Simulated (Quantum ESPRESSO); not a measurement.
Runs of Quantum ESPRESSO 7.5 on CSO. It takes space group Cm (No. 8, monoclinic). The conventional cell has a = 5.201 Å, b = 7.256 Å, c = 4.245 Å, α = 90.00°, β = 102.67°, γ = 90.00°. Around S (site symmetry m) lie 1 C at 1.56 Å. Around O (site symmetry m) lie 1 C at 1.18 Å. C (site symmetry m) is surrounded by 1 O at 1.18 Å. The cell comes from a database or a generator and needn't be the stable form of this composition.

| task | level | potentials or basis | form of the LDA correlation | gap on the mesh (eV) | pressure (GPa) | V0 of scaled cells (Å³/atom) | B0 (GPa) | largest force (eV/Å) |
| --- | --- | --- | --- | --- | --- | --- | --- | --- |
| equation of state | LDA | GBRV 1.5 LDA | PZ81 | - | - | 25.22 | 67 | - |
| band structure | PBEsol | GBRV 1.5 PBEsol | - | (a) | -0.5 | - | - | 0.67 |
| equation of state | PBEsol | GBRV 1.5 PBEsol | - | - | - | 25.87 | 64 | - |
| band structure | LDA | GBRV 1.5 LDA | PZ81 | (b) | -2.1 | - | - | 1.15 |

Alike in all rows: no spin polarisation; cell as given; k mesh 7 × 7 × 7; cutoff (eV) 612; smearing fermi-dirac 0.05 eV.

Question: Estimate the missing entries.

Answer: (a) 4.91; (b) 4.79.

Caveats: the cell was scaled at fixed shape and fractional positions, which overstates the stiffness of a crystal with free parameters, most of all of layers and chains (some runs); forces of over 1 eV/Å show positions far from the minimum, so gaps and moduli don't describe the material at rest (some runs).

Runs at the PBE level aren't shown here.

Wall times with 3 atoms in the input: LDA band structure, 67 s; PBEsol band structure, 75 s; LDA equation of state, 4.4 min; PBEsol equation of state, 4.5 min. They ran on 2 MPI ranks of AMD EPYC 7R43 (Zen 3). Launch command of the longest: `OMP_NUM_THREADS=1 mpirun -n 2 pw.x -nk 2 -in pw.in > pw.out`. This isn't a like-for-like benchmark. The hosts were shared with other jobs, which can slow a run.
